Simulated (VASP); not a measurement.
The system is PrIn.

```xyz
2
Lattice="3.8987 0.0000 0.0000 0.0000 3.8987 0.0000 0.0000 0.0000 3.8987" Properties=species:S:1:pos:R:3 pbc="T T T"
Pr    1.9494    1.9494    1.9494
In    0.0000    0.0000    0.0000
```

The cell comes from a database or a generator and needn't be the stable form of this composition.

| Item | Value |
| --- | --- |
| Program | VASP 6.6.1 |
| Task | single point |
| Functional | PBE |
| Potentials or basis | VASP PAW PBE potentials, release 64 (Pr, In_d) |
| Cutoff | 520 eV |
| k mesh | 7 × 7 × 7 |
| Occupations | fermi-dirac, width 0.05 eV |
| Spin | collinear spin, ferromagnetic start |
| Starting moments | [2.0, 0.0] μB |

On this cell: pressure 0.1 GPa; largest force zero by symmetry; net moment 2.74 μB per cell; site moments Pr +2.21; In +0.03 μB; band gap on the k mesh none (metal or under the smearing width).

The same run follows on a disturbed copy (atoms moved at random, drawn with an rms of 0.05 Å):

```
CELL_PARAMETERS angstrom
3.89873 0.00000 0.00000
0.00000 3.89873 0.00000
0.00000 0.00000 3.89873
ATOMIC_POSITIONS crystal
Pr 0.50432 0.50084 0.49816
In 0.00128 0.00178 0.00273
```

**Question.** What does the disturbed cell give?

**Answer.** The energy (extrapolated to zero smearing) moves by +0.3 meV/atom; pressure 0.1 GPa; largest force 0.059 eV/Å; net moment 2.74 μB per cell; site moments Pr +2.21; In +0.03 μB; band gap on the k mesh none (metal or under the smearing width).

Forces in eV/Å, atoms in the order of the input:
```
Pr  -0.032  0.010  0.049
In   0.032 -0.010 -0.049
```

Caveats: the magnetic or orbital state may not be the lowest; spin-orbit coupling is left out, which moves the levels of the heavy elements; without U or exact exchange the f levels are misplaced, which can close gaps and shift moments and volumes.

Cost: of two timed runs behind this (PBE single point; inputs of 2 atoms), the shorter took 60 s of wall time and the longer 10 min, on one MPI rank of Intel Xeon Platinum 8559C (Emerald Rapids). Launch command: `mpirun -np 1 vasp_std > vasp.out`. The hosts were shared with other jobs, which can slow a run.
